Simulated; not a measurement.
BaSO4:

```xyz
6
Lattice="0.0000 3.6988 3.6988 3.6988 0.0000 3.6988 3.6988 3.6988 0.0000" Properties=species:S:1:pos:R:3 pbc="T T T"
Ba    3.6988    3.6988    3.6988
S     0.0000    0.0000    0.0000
O     6.5366    6.5366    6.5366
O     6.5366    4.5598    4.5598
O     4.5598    4.5598    6.5366
O     4.5598    6.5366    4.5598
```

The cell comes from a database or a generator and needn't be the stable form of this composition.

| Item | Value |
| --- | --- |
| Program | unnamed code |
| Task | relaxation of cell and atoms |
| Functional | LDA |
| Potentials or basis | built-in PAW |
| Cutoff | 420 eV (not typed: the program's choice for these potentials) |
| k mesh | 6 × 6 × 6 |
| Occupations | fermi-dirac, width 0.05 eV |
| Spin | no spin polarisation |

At the start: volume 16.87 Å³/atom.

Where does the relaxation end?

It ends after 8 steps and the volume is 15.09 Å³/atom (-10.5 %); space group F-43m (No. 216, to 0.05 Å).

Step by step:
```tsv
step	energy change (eV)	largest force (eV/Å)	volume (Å³)
1	0.0000	0.3690	101.21
2	-0.1816	0.6631	87.11
3	-0.2095	0.1467	92.28
4	-0.2162	0.0470	91.42
5	-0.2171	0.0004	91.25
6	-0.1907	0.0052	91.25
7	-0.1949	0.0026	90.56
8	-0.1926	0.0020	90.56
```

Final structure:
```
Ba S O
1.0
     0.00000    3.56428    3.56428
     3.56428    0.00000    3.56428
     3.56428    3.56428    0.00000
Ba S O
1 1 4
Direct
  0.50000 0.50000 0.50000
  0.00000 0.00000 0.00000
  0.88045 0.88045 0.88045
  0.35866 0.88045 0.88045
  0.88045 0.88045 0.35866
  0.88045 0.35866 0.88045
```

Caveat: the plane-wave basis is chosen anew once the cell has moved, so the energies of steps on either side of that aren't comparable; the pressure holds a Pulay correction of +0.7 GPa for the finite cutoff; the PAW data sets come from PBE, with cores solved anew for the run's functional, which leaves a small shift of forces and pressure.

Time and hardware: the LDA cell relaxation behind this (6 atoms in its input) needed 39 s on 2 threads of Arm Neoverse N1, with a peak memory of 0.35 GiB. The command was `dft run input.yaml --threads 2 --pin off --max-ram 5632MiB --backend cpu --events-out ev --progress --plain --runs-dir out`. The host was shared, so the time is rough. The program was a development build.
